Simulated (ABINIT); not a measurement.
CuO (Tenorite):

```xyz
4
Lattice="2.3447 -1.7134 0.0000 2.3447 1.7134 0.0000 -0.8606 0.0000 5.0594" Properties=species:S:1:pos:R:3 pbc="T T T"
Cu    0.7420   -0.8457    2.5297
Cu    1.1723    0.8457    0.0000
O     1.6421    0.2841    3.8133
O     2.0724   -0.2841    1.2836
```

- Program: ABINIT 10.8.3 (patched build)
- Task: single point
- Functional: PBE
- Potentials or basis: JTH PAW PBE v2.0
- Cutoff: 707 eV
- k mesh: 10 × 10 × 5
- Occupations: fermi-dirac, width 0.05 eV
- Spin: no spin polarisation

On this cell: pressure 5.5 GPa; largest force 0.773 eV/Å; band gap on the k mesh none (metal or under the smearing width).

The same run follows on a disturbed copy (atoms moved at random, drawn with an rms of 0.05 Å):

```
CELL_PARAMETERS angstrom
2.34465 -1.71340 0.00000
2.34465 1.71340 0.00000
-0.86055 0.00000 5.05944
ATOMIC_POSITIONS crystal
Cu 0.50570 0.99000 0.49524
Cu 0.01154 0.50101 0.99728
O 0.40012 0.57752 0.76099
O 0.57635 0.41408 0.25814
```

Question: What does the disturbed cell give?

Answer: The energy (extrapolated to zero smearing) moves by +19.8 meV/atom; pressure 6.4 GPa; largest force 1.604 eV/Å; band gap on the k mesh none (metal or under the smearing width).

Forces on the atoms (eV/Å):
```
Cu  -0.215  0.232  0.891
Cu  -1.142  0.531  0.827
O    0.926 -0.752 -1.071
O    0.430 -0.011 -0.646
```

Stress tensor (GPa, compression positive):
```
 6.86 -0.02 -2.84
-0.02  6.56  0.77
-2.84  0.77  5.67
```

Caveats: the run has no spin polarisation; semilocal functionals often make such compounds metallic where correlation or magnetic order opens a gap, which also shifts bond lengths.

Cost: of two timed runs behind this (PBE single point; inputs of 4 atoms), the shorter took 1.7 min of wall time and the longer 3 min, on 4 MPI ranks of Arm Neoverse V1. Launch command: `mpirun --bind-to none -np 4 abinit run.abi > log 2>&1`. The hosts were shared, so the times are rough.
